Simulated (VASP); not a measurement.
# TlBr (I4/mmm) in VASP: a series of runs

One crystal, TlBr, is run at these levels: LDA; tasks: single point.

All numbers are computed with VASP 6.6.1; they aren't measurements. Logs are shortened: lines on timing, memory, paths and dates and some standing lists are left out, and cuts for length are marked.

## 1. The cell of the first run

It takes space group I4/mmm (No. 139, tetragonal). Conventional cell: a = 4.482 Å, b = 4.482 Å, c = 6.424 Å, α = 90.00°, β = 90.00°, γ = 90.00°. Around Tl (site symmetry 4/mmm) lie 6 Br at 3.17 to 3.21 Å. Br (site symmetry 4/mmm) is surrounded by 6 Tl at 3.17 to 3.21 Å.

The cell comes from a database or a generator and needn't be the stable form of this composition.

## 2. Single point, LDA (mode 4 frozen in at +0.000 Å, equal normal strain along x and y -0.0133)

The input, INCAR:

```
  ALGO = Fast
  EDIFF = 1E-6
  ENCUT = 520
  ISIF = 2
  ISMEAR = 0
  LASPH = T
  LCHARG = F
  LREAL = F
  LWAVE = F
  NBANDS = 28
  NELM = 100
  PREC = Accurate
  SIGMA = 0.05
```

The input, KPOINTS:

```
k-points
0
Gamma
  6 6 4
```

The input, POSCAR:

```
TlBr
1.0
    0.0000000000     -3.1693303132     -3.2120505860
    0.0000000000      3.1693303132     -3.2120505860
    6.3386606264      0.0000000000      0.0000000000
Tl Br
2 2
Direct
    0.5000000000      0.5000000000      0.5000000000
    0.0000000000      0.0000000000      0.0000000000
    0.5000000000      0.5000000000      0.0000000000
    1.0000000000      0.0000000000      0.5000000000
```

Potentials or basis: VASP PAW LDA potentials, release 64 (Tl_d, Br).

The run is started by

```
$ cat potpaw_LDA.64/Tl_d/POTCAR potpaw_LDA.64/Br/POTCAR > POTCAR
$ mpirun -np 1 vasp_std > vasp.out
```

OUTCAR:

```text
EDIFF = 1E-6
   ENCUT = 520
   ISIF = 2
   ISMEAR = 0
   LASPH = T
   LREAL = F
   NELM = 100
   PREC = Accurate

 ion  position               nearest neighbor table
   1  0.500  0.500  0.500-   3 3.17   3 3.17   4 3.17   4 3.17   4 3.21   4 3.21
   2  0.000  0.000  0.000-   4 3.17   4 3.17   3 3.17   3 3.17   3 3.21   3 3.21
   3  0.500  0.500  0.000-   1 3.17   1 3.17   2 3.17   2 3.17   2 3.21   2 3.21
   4  0.000  0.000  0.500-   2 3.17   2 3.17   1 3.17   1 3.17   1 3.21   1 3.21

  LATTYP: Found a base centered orthorhombic cell.
 ALAT       =     6.3386606264
 B/A-ratio  =     1.0134792744
 C/A-ratio  =     1.0000000000

  Lattice vectors:

 A1 = (   0.0000000000,  -3.1693303132,   3.2120505860)
 A2 = (   0.0000000000,  -3.1693303132,  -3.2120505860)
 A3 = (   6.3386606264,   0.0000000000,   0.0000000000)

Analysis of symmetry for initial positions (statically):
=====================================================================
 Subroutine PRICEL returns following result:

  LATTYP: Found a body centered tetragonal cell.
 ALAT       =     4.4821099126
 C/A-ratio  =     1.4332761350

  Lattice vectors:

 A1 = (   3.1693303132,   0.0000000000,   3.2120505860)
 A2 = (  -3.1693303132,   0.0000000000,   3.2120505860)
 A3 = (   0.0000000000,  -3.1693303132,  -3.2120505860)

   2 primitive cells build up your supercell.

 Routine SETGRP: Setting up the symmetry group for a
 base centered orthorhombic supercell.

 Subroutine GETGRP returns: Found  8 space group operations
 (whereof  8 operations were pure point group operations)
 out of a pool of  8 trial point group operations.

The static configuration has the point symmetry D_2h.

Analysis of symmetry for dynamics (positions and initial velocities):
=====================================================================
 Subroutine PRICEL returns following result:

  LATTYP: Found a body centered tetragonal cell.
 ALAT       =     4.4821099126
 C/A-ratio  =     1.4332761350

  Lattice vectors:

 A1 = (   3.1693303132,   0.0000000000,   3.2120505860)
 A2 = (  -3.1693303132,   0.0000000000,   3.2120505860)
 A3 = (   0.0000000000,  -3.1693303132,  -3.2120505860)

   2 primitive cells build up your supercell.

 Routine SETGRP: Setting up the symmetry group for a
 base centered orthorhombic supercell.

 Subroutine GETGRP returns: Found  8 space group operations
 (whereof  8 operations were pure point group operations)
 out of a pool of  8 trial point group operations.

The dynamic configuration has the point symmetry D_2h.

 Subroutine INISYM returns: Found  8 space group operations
 (whereof  8 operations are pure point group operations),
 and found     2 'primitive' translations

----------------------------------------------------------------------------------------

                                     Primitive cell

  volume of cell :      64.5279

  direct lattice vectors                    reciprocal lattice vectors
     3.169330313  0.000000000  3.212050586     0.157762035 -0.157762035  0.155663800
    -3.169330313  0.000000000  3.212050586    -0.157762035 -0.157762035  0.155663800
     0.000000000 -3.169330313 -3.212050586     0.000000000 -0.315524070  0.000000000

  length of vectors
     4.512418819  4.512418819  4.512418819     0.272045838  0.272045838  0.315524070

  position of ions in fractional coordinates (direct lattice)
     1.000000000  0.000000000  0.000000000
     0.500000000  0.500000000  0.000000000

  ion indices of the primitive-cell ions
   primitive index   ion index
                 1           1
                 2           3

----------------------------------------------------------------------------------------

 KPOINTS: k-points

Automatic generation of k-mesh.
 Grid dimensions read from file:
 generate k-points for:    6    6    4

 Generating k-lattice:

  Cartesian coordinates                     Fractional coordinates (reciprocal lattice)
     0.000000000 -0.026293673 -0.025943967     0.166666667  0.000000000  0.000000000
     0.000000000  0.026293673 -0.025943967     0.000000000  0.166666667  0.000000000
     0.039440509  0.000000000  0.000000000     0.000000000  0.000000000  0.250000000

  Length of vectors
     0.036938417  0.036938417  0.039440509

  Shift w.r.t. Gamma in fractional coordinates (k-lattice)
     0.000000000  0.000000000  0.000000000

 Subroutine IBZKPT returns following result:
 ===========================================

 Found     39 irreducible k-points:

 Following reciprocal coordinates:
            Coordinates               Weight
  0.000000  0.000000  0.000000      1.000000
  0.166667 -0.000000  0.000000      4.000000
  0.333333 -0.000000  0.000000      4.000000
  0.500000 -0.000000  0.000000      2.000000
  0.166667  0.166667  0.000000      2.000000
  0.333333  0.166667  0.000000      4.000000
[... 16 lines left out ...]
  0.333333  0.333333  0.250000      4.000000
  0.500000  0.333333  0.250000      8.000000
 [... further k-points ...]
   k-points           NKPTS =     39   k-points in BZ     NKDIM =     39   number of bands    NBANDS=     28
   number of dos      NEDOS =    301   number of ions     NIONS =      4
   total plane-waves  NPLWV =  62208
   dimension x,y,z NGX =    36 NGY =   36 NGZ =   48
   dimension x,y,z NGXF=    72 NGYF=   72 NGZF=   96
   ions per type =               2   2
   NGX,Y,Z   is equivalent  to a cutoff of  13.26, 13.26, 12.59 a.u.
   NGXF,Y,Z  is equivalent  to a cutoff of  26.53, 26.53, 25.18 a.u.
 SYSTEM =  unknown system
   PREC   = accura    normal or accurate (medium, high low for compatibility)
   ISTART =      0    job   : 0-new  1-cont  2-samecut
   ICHARG =      2    charge: 1-file 2-atom 10-const
   ISPIN  =      1    spin polarized calculation?
   LNONCOLLINEAR =      F non collinear calculations
   LSORBIT =      F    spin-orbit coupling
   LASPH  =      T    aspherical Exc in radial PAW
   ENCUT  =  520.0 eV  38.22 Ry    6.18 a.u.   8.39  8.39 11.79*2*pi/ulx,y,z
   NELM   =    100;   NELMIN=  2; NELMDL= -5     # of ELM steps
   EDIFF  = 0.1E-05   stopping-criterion for ELM
[... 8 lines left out ...]
   TEBEG  =    0.0;   TEEND  =   0.0 temperature during run
   PSTRESS=    0.0 pullay stress
   NELECT =      40.0000    total number of electrons
   NUPDOWN=      -1.0000    fix difference up-down
   EMIN   =  10.00;   EMAX   =-10.00  energy-range for DOS
   EFERMI =   0.00;   METHOD = LEGACY
   ISMEAR =     0;   SIGMA  =   0.05  broadening in eV -4-tet -1-fermi 0-gaus
   EFERMI_NEDOS =   21; number of points for ismear=-14 and -15
   IALGO  =     68    algorithm
   IMIX   =      4    mixing-type and parameters
     AMIX     =   0.40;   BMIX     =  1.00
     AMIX_MAG =   1.60;   BMIX_MAG =  1.00
  volume/ion in A,a.u.               =      32.26       217.73
  Fermi-wavevector in a.u.,A,eV,Ry     =   1.107905  2.093636 16.700507  1.227453
  Thomas-Fermi vector in A             =   2.244425
   LORBIT       =      0    0 simple, 1 ext, 2 COOP (PROOUT), +10 PAW based schemes
   GGA     = CA    functional components
   LHFCALC =     F    Hartree Fock is set to
   AEXX    =    0.0000 exact exchange contribution
   IVDW    =     0    specifies the selected vdW correction
   LEPSILON=     F    determine dielectric tensor
   LRPA    =     F    only Hartree local field effects (RPA)
 non-spin polarized calculation
 RMM-DIIS sequential band-by-band and
 Gauss-broadening in eV      SIGMA  =   0.05
  energy-cutoff  :      520.00
  volume of cell :      129.06
 maximum number of plane-waves:      3507
 NGX is ok and might be reduce to    36
   NGX = 17   NGY = 17   NGZ = 23

 number of electron      40.0000008 magnetization

 Free energy of the ion-electron system (eV)
  ---------------------------------------------------
  ext. energy  EPLUGINS =         0.00000000
  ---------------------------------------------------
  free energy    TOTEN  =       -13.01947846 eV

  energy without entropy =      -13.01947846  energy(sigma->0) =      -13.01947846

 E-fermi :   3.0198     XC(G=0):  -9.1411

 val. band max:        2.7626498723   @ k =   0.5000  -0.0000   0.5000
 cond. band min:       4.1052868269   @ k =   0.5000  -0.0000   0.5000
 fundamental gap:      1.3426369546
 Fermi energy:         3.0198452444

 k-point     1 :       0.0000    0.0000    0.0000
  band No.  band energies     occupation
      1     -12.0162      2.00000
      2     -11.7909      2.00000
      3      -7.6424      2.00000
      4      -7.6127      2.00000
      5      -7.6104      2.00000
      6      -7.6095      2.00000
[... 20 lines left out ...]
     27       9.0174      0.00000
     28      10.3152      0.00000

 k-point     2 :       0.1667   -0.0000    0.0000
  band No.  band energies     occupation
      1     -11.9745      2.00000
      2     -11.7772      2.00000
      3      -7.6317      2.00000
      4      -7.6248      2.00000
      5      -7.6163      2.00000
      6      -7.6108      2.00000
[... 20 lines left out ...]
     27       9.0931      0.00000
     28      10.4189      0.00000

 k-point     3 :       0.3333   -0.0000    0.0000
  band No.  band energies     occupation
      1     -11.8771      2.00000
      2     -11.7606      2.00000
      3      -7.6497      2.00000
      4      -7.6352      2.00000
      5      -7.6260      2.00000
      6      -7.6151      2.00000
[... 20 lines left out ...]
     27      10.5631      0.00000
     28      10.9261      0.00000

 k-point     4 :       0.5000   -0.0000    0.0000
  band No.  band energies     occupation
      1     -11.7895      2.00000
      2     -11.7895      2.00000
      3      -7.6576      2.00000
      4      -7.6576      2.00000
      5      -7.6206      2.00000
      6      -7.6206      2.00000
[... 20 lines left out ...]
     27      11.7005      0.00000
     28      11.7053      0.00000

 k-point     5 :       0.1667    0.1667    0.0000
  band No.  band energies     occupation
      1     -11.9439      2.00000
      2     -11.7703      2.00000
      3      -7.6287      2.00000
      4      -7.6194      2.00000
      5      -7.6183      2.00000
      6      -7.6129      2.00000
[... 20 lines left out ...]
     27       9.1351      0.00000
     28      10.1903      0.00000

 k-point     6 :       0.3333    0.1667    0.0000
  band No.  band energies     occupation
      1     -11.8665      2.00000
      2     -11.7627      2.00000
      3      -7.6319      2.00000
      4      -7.6218      2.00000
      5      -7.6187      2.00000
      6      -7.6087      2.00000
[... 463 lines left out ...]
      5      -7.6320      2.00000
      6      -7.6162      2.00000
[... 20 lines left out ...]
     27       9.9009      0.00000
     28      11.4491      0.00000

 k-point    22 :      -0.1667    0.1667    0.2500
  band No.  band energies     occupation
      1     -11.8975      2.00000
      2     -11.7759      2.00000
      3      -7.6444      2.00000
      4      -7.6282      2.00000
      5      -7.6261      2.00000
      6      -7.6168      2.00000
[... 20 lines left out ...]
     27      10.1935      0.00000
     28      10.3483      0.00000

 k-point    23 :       0.3333    0.3333    0.2500
  band No.  band energies     occupation
      1     -11.8079      2.00000
      2     -11.7625      2.00000
      3      -7.6274      2.00000
      4      -7.6223      2.00000
      5      -7.6168      2.00000
      6      -7.6162      2.00000
[... 20 lines left out ...]
     27       9.7587      0.00000
     28      10.1648      0.00000

 k-point    24 :       0.5000    0.3333    0.2500
  band No.  band energies     occupation
      1     -11.7792      2.00000
      2     -11.7742      2.00000
      3      -7.6254      2.00000
      4      -7.6243      2.00000
      5      -7.6139      2.00000
      6      -7.6138      2.00000
[... 20 lines left out ...]
     27       9.5501      0.00000
     28       9.6294      0.00000

 [... further k-points ...]

------------------------ aborting loop because EDIFF is reached ----------------------------------------

  FORCE on cell =-STRESS in cart. coord.  units (eV):
  Direction    XX          YY          ZZ          XY          YZ          ZX
  --------------------------------------------------------------------------------------
  -------------------------------------------------------------------------------------
  Total        0.9501400      0.8485456      0.1771642      0.0000000      0.0000000      0.0000000
  in kB       11.7956215     10.5343655      2.1994249      0.0000000      0.0000000      0.0000000
  external PRESSURE =       8.1764706 kB  Pullay stress =       0.0000000 kB

 VOLUME and BASIS-vectors are now :
 -----------------------------------------------------------------------------
  energy-cutoff  :      520.00
  volume of cell :      129.06
      direct lattice vectors                 reciprocal lattice vectors
     0.000000000 -3.169330313 -3.212050586     0.000000000 -0.157762035 -0.155663800
     0.000000000  3.169330313 -3.212050586     0.000000000  0.157762035 -0.155663800
     6.338660626  0.000000000  0.000000000     0.157762035  0.000000000  0.000000000

 POSITION                                       TOTAL-FORCE (eV/Angst)
 -----------------------------------------------------------------------------------
      3.16933      0.00000     -3.21205        -0.000000     -0.000000      0.000000
      0.00000      0.00000      0.00000         0.000000      0.000000     -0.000000
      0.00000      0.00000     -3.21205         0.000000      0.000000      0.000000
      3.16933      0.00000      0.00000         0.000000      0.000000     -0.000000
 -----------------------------------------------------------------------------------
    total drift:                                0.000000      0.000000     -0.000000

  FREE ENERGIE OF THE ION-ELECTRON SYSTEM (eV)
  ---------------------------------------------------
  free  energy   TOTEN  =       -13.0194784618 eV

  energy  without entropy=      -13.0194784618  energy(sigma->0) =      -13.01947846
```

It took 40 s on 1 thread of Intel Xeon 6975P-C (Granite Rapids), shared host; peak memory 0.27 GiB.

What came out:

```yaml
Free_energy: -13.0195 eV
Pressure: 0.8 GPa
Band_gap_on_the_k_mesh: 1.34 eV
```

Caveat: spin-orbit coupling is left out, which as a rule narrows the gap of such compounds by several tenths of an eV.

## 3. Single point, LDA (mode 4 frozen in at +0.000 Å, equal normal strain along x and y +0.0400)

The input, INCAR:

```
  PREC = Accurate
  ENCUT = 520
  EDIFF = 1E-6
  ISMEAR = 0
  SIGMA = 0.05
  LREAL = False
  LASPH = True
  NELM = 100
  ALGO = Fast
  ISIF = 2
  LWAVE = False
  LCHARG = False
  GGA = CA
  NBANDS = 28
```

The input, KPOINTS:

```
regular mesh
0
Gamma
  6 6 4
```

The input, POSCAR:

```
TlBr
1.0
    0.0000000000     -3.3405326094     -3.2120505860
    0.0000000000      3.3405326094     -3.2120505860
    6.6810652189      0.0000000000      0.0000000000
Tl Br
2 2
Direct
    0.5000000000      0.5000000000      0.5000000000
    0.0000000000      0.0000000000      0.0000000000
    0.5000000000      0.5000000000      0.0000000000
    1.0000000000      0.0000000000      0.5000000000
```

Potentials or basis: VASP PAW LDA potentials, release 64 (Tl_d, Br).

The run is started by

```
$ cat potpaw_LDA.64/Tl_d/POTCAR potpaw_LDA.64/Br/POTCAR > POTCAR
$ mpirun -np 1 vasp_std > vasp.out
```

Run time: 46 s. Hardware: 1 thread of Intel Xeon 6975P-C (Granite Rapids), shared host; peak memory 0.28 GiB.

The run converged. Its results:

```
Free energy            : -12.9588 eV
Pressure               : -1.6 GPa
Band gap on the k mesh : 1.76 eV
```

Stress tensor (GPa, compression positive):
```
-2.06  0.00  0.00
 0.00 -2.10  0.00
 0.00  0.00 -0.60
```

Levels at points of the mesh, in eV from the valence-band top:
| k point | band 18 | band 19 | band 20 | band 21 | band 22 | band 23 |
| --- | --- | --- | --- | --- | --- | --- |
| (0.00, 0.00, 0.00) | -1.94 | -1.78 | -1.78 | 4.93 | 5.50 | 5.63 |
| (0.50, 0.00, 0.00) | -1.66 | -0.41 | -0.41 | 2.55 | 2.55 | 4.16 |
| (0.50, 0.50, 0.00) | -2.43 | -2.43 | -2.29 | 4.93 | 5.32 | 5.35 |
| (0.00, 0.00, 0.50) | -2.02 | -1.24 | -1.24 | 3.34 | 3.34 | 5.43 |
| (0.50, 0.00, 0.50) | -1.62 | 0.00 | 0.00 | 1.76 | 1.76 | 3.78 |
| (0.50, 0.50, 0.50) | -2.89 | -1.03 | -1.03 | 3.58 | 3.58 | 4.73 |

Caveat: spin-orbit coupling is left out, which as a rule narrows the gap of such compounds by several tenths of an eV.
